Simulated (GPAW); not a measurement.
Crystal: Sb.

```xyz
2
Lattice="2.1542 1.2437 3.7580 -2.1542 1.2437 3.7580 0.0000 -2.4875 3.7580" Properties=species:S:1:pos:R:3 pbc="T T T"
Sb    0.0000    0.0000    8.6416
Sb    0.0000    0.0000    2.6324
```

```yaml
Program: GPAW 26.7.0
Task: relaxation of cell and atoms
Functional: PBEsol
Dispersion: D3
Potentials_or_basis: PAW data sets generated in the run's folder for this functional
Cutoff: 600 eV
Basis: pw
k_mesh: 6 × 6 × 6
Occupations: fermi-dirac, width 0.05 eV
Spin: no spin polarisation
```

At the start: pressure -1.1 GPa; volume 30.21 Å³/atom.

Task: How do energy, volume and symmetry change on relaxing?

Result: Over 9 steps the energy falls by 3.5 meV/atom and the volume is 29.36 Å³/atom (-2.8 %); space group R-3m (No. 166, to 0.05 Å).

Step by step:
| step | energy change (eV) | largest force (eV/Å) | pressure (GPa) | volume (Å³) |
| --- | --- | --- | --- | --- |
| 1 | 0.0000 | 0.0182 | -1.15 | 60.41 |
| 2 | -0.0018 | 0.0091 | -0.88 | 60.13 |
| 3 | -0.0045 | 0.0920 | 0.03 | 59.18 |
| 4 | -0.0048 | 0.0870 | 0.07 | 59.09 |
| 5 | -0.0066 | 0.0059 | 0.16 | 58.58 |
| 6 | -0.0068 | 0.0124 | 0.07 | 58.62 |
| 7 | -0.0068 | 0.0203 | 0.00 | 58.67 |
| 8 | -0.0069 | 0.0223 | -0.05 | 58.70 |
| 9 | -0.0070 | 0.0157 | -0.07 | 58.73 |

Final structure:
```
Sb
1.0
     2.14736    1.23978    3.67655
    -2.14736    1.23978    3.67655
     0.00000   -2.47956    3.67655
Sb
2
Direct
  0.76504 0.76504 0.76504
  0.23496 0.23496 0.23496
```

Caveat: the real-space grid changes only in steps as the cell moves; pairwise dispersion overbinds metals, which lowers pressure and volume.

The PBEsol+D3 cell relaxation behind this (2 atoms in its input) took 11 min on one thread of Intel Xeon at 2.5 GHz (Skylake/Cascade Lake). The host was shared with other jobs.
